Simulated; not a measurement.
Levels of theory for In5AgS8 (F-43m)

All numbers come from an electronic-structure code. Calculated for a static, non-magnetic cell.

The cell is a 14-atom cell of In5AgS8 (F-43m) from a materials database; cell and atoms were relaxed with r2SCAN. The symmetry is F-43m (No. 216, cubic); conventional cell a = 10.883 Å, 23.01 Å³ an atom. In is surrounded by 4 S at 2.52 Å; In is surrounded by 6 S at 2.58–2.70 Å; Ag is surrounded by 4 S at 2.50 Å; S is surrounded by 1 Ag at 2.50 Å and 3 In at 2.58 Å; S is surrounded by 4 In at 2.52–2.70 Å.

```xyz
14
Lattice="0.0000 5.4413 5.4413 5.4413 0.0000 5.4413 5.4413 5.4413 0.0000" Properties=species:S:1:pos:R:3 pbc="T T T"
In    0.0000    0.0000    0.0000
In    4.1450    6.7376    4.1450
In    4.1450    4.1450    6.7376
In    6.7376    4.1450    4.1450
In    6.7376    6.7376    6.7376
Ag    2.7206    2.7206    2.7206
S     4.1620    4.1620    4.1620
S     4.1620    6.7206    6.7206
S     6.7206    6.7206    4.1620
S     6.7206    4.1620    6.7206
S     6.8983    9.4255    6.8983
S     9.4255    6.8983    6.8983
S     6.8983    6.8983    9.4255
S     9.4255    9.4255    9.4255
```

Gaps on the r2SCAN cell, each the least over its mesh and the special points:
```
  level  k mesh  gap (eV)      kind           edges  least direct gap (eV)
    PBE   4×4×4      0.04  indirect  K–Γ (0.40) → Γ                   0.12
PBE+SOC   4×4×4      0.03  indirect  K–Γ (0.40) → Γ                   0.12
 r2SCAN   4×4×4      0.45  indirect  K–Γ (0.40) → Γ                   0.51
  HSE06   2×2×2      0.98  indirect  K–Γ (0.40) → Γ                   1.04
```
All runs use a smearing of 0.02 eV.
Wave cutoffs: 420 eV, 500 eV (r2SCAN).
Points off the special ones are mesh points or PBE's searched band edges, reused at the other levels. Gaps under 0.1 eV (PBE, PBE+SOC) can't be told from a closed one: the bands may be in normal order or already inverted, which a gap's size doesn't show.

With HSE06 the valence top lies at K–Γ (0.40 of the way from K) and the conduction bottom at Γ, 0.98 eV higher; the smallest vertical gap, at Γ, is 1.04 eV. Spin-orbit coupling changes the PBE gap by -0.01 eV, to 0.03 eV. With so small a gap spin-orbit coupling can invert the bands, which the size of the gap doesn't show: the edges may have crossed and parted again.

All these functionals give a gap of the same kind, indirect.

Only the levels marked +SOC include spin-orbit coupling.

The meshes of the hybrids are coarse, so their gaps aren't converged to the digits shown.

Time and hardware: 6 timed runs behind this (inputs of 14 atoms) took 8.5 to 72 s of wall time each (median 28 s), on one NVIDIA H100 GPU, with 2 threads of AMD EPYC 7R13 (Zen 3). For example: PBE relaxation, 8.5 s; r2SCAN relaxation, 28 s; r2SCAN single point, 29 s; PBE band structure, 45 s; HSE06 single point, 72 s. The times give a sense of scale, and aren't a controlled comparison. The hosts were shared, and the program was a development build.
